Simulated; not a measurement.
**How far is PAW off for LiAg?**

```
Li Ag
1.0
     3.23333    0.00000    0.00000
     0.00000    3.23333    0.00000
     0.00000    0.00000    3.04128
Li Ag
1 1
Cartesian
  0.0000 0.0000 0.0000
  1.6167 1.6167 1.5206
```

Atom numbers follow the list: Li1, Ag2.

The cell is COD entry 9008815, as deposited and not checked against the literature; nothing was relaxed. The listed cell was then made from it by scaling, straining or moving an atom.

All numbers are computed: DFT, PBE, PAW with the program's default frozen-core files, scalar-relativistic; DFT, PBE, all-electron PAW with datasets made for the crystal, scalar-relativistic; DFT, PBE, all-electron LAPW, scalar-relativistic.

For PAW: a Γ-centred 13×13×13 k mesh, Fermi–Dirac smearing of 0.05 eV, cutoff 420 eV, no spin polarisation. The crystal-made all-electron datasets (AE datasets) take a cutoff of 260 eV at this cell. LAPW targets a basis error of 0.5 meV/atom. The runs share mesh, smearing and spin set-up. Plane-wave (PAW) pressures include the program's estimate of the Pulay term.

Stress and pressure are positive in compression.

The change that made this cell: z strained by -4 % at fixed volume.

Spin–orbit coupling is left out, which moves gradients at and beside heavy atoms by some per cent and at worst by a factor of two.

In a metal, gradients converge slowly with the k mesh: the values move by tens of per cent from one mesh to another, at times in sign, so only the comparison on one mesh counts.

| quantity | PAW | AE datasets | LAPW |
| --- | --- | --- | --- |
| pressure (GPa) | 0.47 | 0.46 | 0.47 |
| stress xx (GPa) | 0.15 | 0.15 | 0.16 |
| stress zz (GPa) | 1.09 | 1.09 | 1.09 |
| field gradient Vzz at Ag2 (10²¹ V/m²) | -1.76 | -1.76 | – |

Cost: 3 timed runs behind this (inputs of 2 atoms) took 3.1 to 12 s of wall time each, on one thread (processor not recorded). Launch command: `dft run input.yaml --threads 1 --pin off --max-ram 2048MiB --backend cpu --events-out ev --progress --plain --runs-dir out`. The program was a development build.
